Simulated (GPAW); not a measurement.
Wanted: an ASE script for a GPAW 26.7.0 run.

```yaml
Task: relaxation of cell and atoms
Functional: LDA
Potentials_or_basis: the program's PAW data sets (release 1.2.1) made for this functional
Cutoff: 800 eV
Basis: pw
k_mesh: 13 × 13 × 13
Occupations: fermi-dirac, width 0.05 eV
Spin: no spin polarisation
Target_pressure: 10 GPa
Maxiter: 150
Optimizer: BFGS
Fmax: 0.05 eV/Å
Max_steps: 100
Target_pressure: 10 GPa
Convergence: density=1e-05 forces=0.0001
```

The system is BN.

```
N B
1.0
     0.00000    1.81300    1.81300
     1.81300    0.00000    1.81300
     1.81300    1.81300    0.00000
N B
1 1
Direct
  0.25000 0.25000 0.25000
  0.00000 0.00000 0.00000
```

The cell is a database's computed one.

One way to write it, as run:

run.py

```python
from ase import Atoms
from ase.filters import FrechetCellFilter
from ase.io import write
from ase.optimize import BFGS
from ase.units import GPa
from gpaw import GPAW, PW

atoms = Atoms(['N', 'B'],
              cell=[[0.0, 1.813001, 1.813001],
                    [1.813001, 0.0, 1.813001],
                    [1.813001, 1.813001, 0.0]],
              scaled_positions=[[0.25, 0.25, 0.25],
                                [0.0, 0.0, 0.0]],
              pbc=True)

calc = GPAW(mode=PW(800),
            xc='LDA',
            kpts={'size': (13, 13, 13), 'gamma': True},
            occupations={'name': 'fermi-dirac', 'width': 0.05},
            nbands=11,
            convergence={'density': 1e-05, 'forces': 0.0001},
            maxiter=150,
            txt='gpaw.txt')
atoms.calc = calc
opt = BFGS(FrechetCellFilter(atoms, scalar_pressure=10 * GPa), trajectory='relax.traj', logfile='-')
done = opt.run(fmax=0.05, steps=100)
calc.write('gs.gpw')
write('result.traj', atoms)
print('Converged:', done)
print('Cell:', atoms.cell.cellpar().round(4))
print('Volume:', round(atoms.get_volume(), 4))
print(atoms.get_scaled_positions().round(5))
```

Potentials or basis: the program's PAW data sets (release 1.2.1) made for this functional, pw.

The run is started by

```sh
$ OMP_NUM_THREADS=1 python run.py
```

It gave:

```yaml
Relaxed_volume: 5.57 Å³/atom
Relaxed_cell: a = 2.508 Å, b = 2.508 Å, c = 2.508 Å, α = 60.00°, β = 60.00°, γ = 60.00°
Space_group_after_relaxing_to_0.05_Å: F-43m (No. 216)
Energy_change_on_relaxing_the_enthalpy_is_what_falls: -3.4 meV/atom
Ionic_steps: 3
Pressure_after_relaxing: 11.0 GPa
Band_gap_on_the_k_mesh: 4.50 eV, indirect (least direct gap 8.97 eV)
```

Caveat: the real-space grid changes only in steps as the cell moves; an odd mesh through Γ misses points on the zone boundary, where band edges often lie.

Wall time 40 s on 1 thread of Arm Neoverse V1, on a shared host, peak memory 0.17 GiB.
